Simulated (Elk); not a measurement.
## ZrC: equation of state with r2SCAN

ZrC:

```xyz
2
Lattice="0.0000 2.3650 2.3650 2.3650 0.0000 2.3650 2.3650 2.3650 0.0000" Properties=species:S:1:pos:R:3 pbc="T T T"
Zr    2.3650    2.3650    2.3650
C     0.0000    0.0000    0.0000
```

```yaml
Program: Elk 11.2.3 (patched build)
Task: equation of state
Functional: r2SCAN
Potentials_or_basis: APW+lo converged
rgkmax: 10
k_mesh: 10 × 10 × 10
Occupations: fermi-dirac, width 0.05 eV
Spin: no spin polarisation
```

```yaml
Equilibrium_volume: "13.04 Å³/atom (rough: see the caveat)"
Bulk_modulus: 231 GPa (rough)
```

Energy against volume, from the lowest point:
```
volume (Å³/atom)  energy (meV/atom)
          12.434              21.87
          12.699               6.54
          12.963               0.00
          13.228               1.42
          13.493              10.13
          13.757              25.30
          14.022              46.41
```

All runs of the series together: 22 min on 4 threads of Arm Neoverse V1, on a shared host.

Caveat: this program builds an approximate local potential for meta-GGAs, so gaps lie well below those of generalised Kohn-Sham codes, and volumes and moduli can be off by 1 to 2 % and 10 %; the fit is rough or its minimum lies at the end of the range.
